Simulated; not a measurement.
Runs of the program on CuCl2. Symmetry: I4/mmm, No. 139, tetragonal system. Conventional cell: a = 4.510 Å, b = 4.510 Å, c = 13.720 Å, α = 90.00°, β = 90.00°, γ = 90.00°. Cu (site symmetry 4/mmm) is surrounded by 4 Cl at 2.25 Å. Cl (site symmetry mmm) has 2 Cu at 2.25 Å as nearest neighbours. Measurements of this composition are mostly on another form, of space group No. 12.

```tsv
level	share of exact exchange	gap on the mesh (eV)	pressure (GPa)
r2SCAN0 form with a typed share of exact exchange	0.35	none	-0.6
r2SCAN0 form with a typed share of exact exchange	0.1	none	-0.4
r2SCAN0 form with a typed share of exact exchange	0.15	none	-0.5
r2SCAN0 form with a typed share of exact exchange	0	none	(a)
r2SCAN0	0.25	none	-0.6
r2SCAN0 form with a typed share of exact exchange	0.5	none	-0.7
```

Alike in all rows: task single point; potentials or basis built-in PAW; no spin polarisation; cell as given; k mesh 5 × 5 × 5; cutoff (eV) 500; smearing fermi-dirac 0.05 eV; the mesh is coarse, so values aren't converged.

Q: Fill in the values left out.

A: (a) -0.3.

Caveats: all runs use coarse meshes; an odd number of electrons without spin polarisation forces a metal; a magnetic or distorted state may lie lower; the run has no spin polarisation; the PAW data sets come from PBE, with cores solved anew for the run's functional, which leaves a small shift of forces and pressure; the thresholds are loose for stress (some runs).

A gap of «none» marks a metal or a gap under the smearing width.

Timing: 6 timed runs behind this (inputs of 3 atoms) needed 2.6 s to 1.9 min of wall time each (median 78 s), on 2 threads of Intel Xeon 6975P-C (Granite Rapids). For example: r2SCAN0 single point, 75 s. Launch command: `dft run input.yaml --threads 2 --pin off --max-ram 5632MiB --backend cpu --events-out ev --progress --plain --runs-dir out`. The hosts were shared, and the program was a development build.
